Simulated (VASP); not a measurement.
The system is InTe.

```
Te In
1.0
     0.00000    3.08000    3.08000
     3.08000    0.00000    3.08000
     3.08000    3.08000    0.00000
Te In
1 1
Direct
  0.50000 0.50000 0.50000
  0.00000 0.00000 0.00000
```

* Program: VASP 6.6.1
* Task: relaxation of cell and atoms
* Functional: PBEsol
* Dispersion: D3(BJ)
* Potentials or basis: VASP PAW PBE potentials, release 64 (Te, In_d)
* Cutoff: 600 eV
* k mesh: 8 × 8 × 8
* Occupations: fermi-dirac, width 0.05 eV
* Spin: no spin polarisation

At the start: pressure -1.9 GPa; volume 29.22 Å³/atom.

Problem. Where does the relaxation end?

Solution. Over 17 steps the energy falls by 7.5 meV/atom and the volume is 28.08 Å³/atom (-3.9 %); space group Fm-3m (No. 225, to 0.05 Å).

Step by step:
| step | energy change (eV) | largest force (eV/Å) | pressure (GPa) | volume (Å³) |
| --- | --- | --- | --- | --- |
| 1 | 0.0000 | 0.0000 | -1.94 | 58.44 |
| 2 | -0.0138 | 0.0000 | 0.67 | 55.50 |
| 3 | -0.0150 | 0.0000 | 0.11 | 56.12 |
| 4 | -0.0150 | 0.0000 | -0.11 | 56.23 |
| 5 | -0.0150 | 0.0000 | -0.03 | 56.17 |
| 6 | -0.0150 | 0.0000 | -0.05 | 56.17 |
| 7 | -0.0150 | 0.0000 | -0.05 | 56.17 |
| 8 | -0.0150 | 0.0000 | -0.04 | 56.17 |
| 9 | -0.0150 | 0.0000 | -0.04 | 56.17 |
| 10 | -0.0150 | 0.0000 | -0.04 | 56.17 |
| 11 | -0.0150 | 0.0000 | -0.04 | 56.17 |
| 12 | -0.0150 | 0.0000 | -0.04 | 56.17 |
| 13 | -0.0150 | 0.0000 | -0.04 | 56.17 |
| 14 | -0.0150 | 0.0000 | -0.04 | 56.17 |
| 15 | -0.0150 | 0.0000 | -0.05 | 56.17 |
| 16 | -0.0150 | 0.0000 | -0.06 | 56.16 |
| 17 | -0.0150 | 0.0000 | -0.02 | 56.15 |

Final structure:
```yaml
crystal:
  lattice:
    - [0.00000, 3.03938, 3.03938]
    - [3.03938, 0.00000, 3.03938]
    - [3.03938, 3.03938, 0.00000]
  atoms:
    - { symbol: Te, position: [0.50000, 0.50000, 0.50000] }
    - { symbol: In, position: [0.00000, 0.00000, 0.00000] }
```

Caveat: the PAW data sets were made with another functional, which shifts forces and pressure a little; pairwise dispersion overbinds metals, which lowers pressure and volume.

Cost: the PBEsol+D3(BJ) cell relaxation behind this (2 atoms in its input) took 2.7 min of wall time on one MPI rank of Intel Xeon Platinum 8488C (Sapphire Rapids). Launch command: `mpirun -np 1 vasp_std > vasp.out`. The host was shared, so the time is rough.
